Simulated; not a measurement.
**Calculated XPS core lines for Li6PS5Cl**

Cell: a Materials Project structure (computed, not necessarily an observed phase), atoms as given; a hole's nearest image is 7.3 Å away.

Space group F-43m (No. 216); a = 10.2795 Å.

| site | Wyckoff | site symmetry | x | y | z |
| --- | --- | --- | --- | --- | --- |
| Li1 | 24g | 2.mm | 0.7500 | 0.2500 | 0.9769 |
| P7 | 4b | -43m | 0.5000 | 0.5000 | 0.5000 |
| S8 | 16e | .3m | 0.6155 | 0.6155 | 0.6155 |
| S12 | 4c | -43m | 0.7500 | 0.2500 | 0.7500 |
| Cl13 | 4a | -43m | 0.0000 | 0.0000 | 0.0000 |

One atom of each set is listed; the run and its k-mesh use a cell of 13 atoms with edges of 7.27, 7.27, 7.27 Å.

Method: Kohn–Sham DFT, PBE, plane waves and PAW, scalar-relativistic, 420 eV cutoff, Γ-centred 3×3×3 k-points, fixed occupations.

Each value is a total-energy difference between the cell with one core hole and the ground state (ΔSCF), counted from the top of the valence band. The cell with the hole is spin-polarised, as the shell with the hole is left with one unpaired spin. The periodic images are corrected with the calculated ε∞ = 3.52.

Ground-state potentials at the S nuclei, against atom 12:

```csv
atom,first shell,ΔV (V)
12,6 Li at 2.33 Å,0.00
8,"1 P at 2.06 Å, 3 Li at 2.42 Å",1.34
```

Problem. The potential gives the initial-state shift. What are the full S 2p shifts against atom 12, with the screening of the hole?

Solution. atom 8: 1.28 eV (final-state part -0.06 eV).

The program doubts some values: the cell is too small to check the potential alignment. Shifts between sites are good to a few tenths of an eV; absolute PBE values can be off by an eV or more. Multiplets, satellites and widths aren't calculated.

Run time: the run behind this (13 atoms in its input) took 61 s (wall time) on one thread of Arm Neoverse V1. The command was `dft run input.yaml --threads 1 --pin off --max-ram 2560MiB --backend cpu --events-out ev --progress --plain --runs-dir out`. The host was shared, and the program was a development build.
